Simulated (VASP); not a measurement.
GaBO3, 10 atoms in the cell. Symmetry: R-3c, No. 167, trigonal system. Conventional cell: a = 4.566 Å, b = 4.566 Å, c = 14.176 Å, α = 90.00°, β = 90.00°, γ = 120.00°. Ga (site symmetry -3) is surrounded by 6 O at 1.99 Å. B (site symmetry 32) has 3 O at 1.38 Å as nearest neighbours. Around O (site symmetry 2) lie 1 B at 1.38 Å. 

```yaml
Program: VASP 6.6.1
Task: single point
Functional: PBE
Potentials_or_basis: VASP PAW PBE potentials, release 64 (Ga_d, B, O)
Cutoff: 520 eV
k_mesh: 5 × 5 × 5
Occupations: methfessel-paxton, width 0.01 eV
Spin: no spin polarisation
Dipole_correction: no
Further_INCAR_settings: ALGO = Fast; EDIFF = 1e-06; NBANDS = 45
```

Potentials or basis: VASP PAW PBE potentials, release 64 (Ga_d, B, O).

Command:

```console
$ cat potpaw_PBE.64/Ga_d/POTCAR potpaw_PBE.64/B/POTCAR potpaw_PBE.64/O/POTCAR > POTCAR
$ mpirun -np 1 vasp_std > vasp.out
```

Hardware: 1 thread of Intel(R) Xeon(R) Platinum 8488C (Sapphire Rapids), on a shared host.

Estimate the wall time of this run.

Wall time 2.2 min on 1 thread of Intel(R) Xeon(R) Platinum 8488C (Sapphire Rapids), on a shared host, peak memory 0.27 GiB. Counts: scf iterations 17, k points 19.
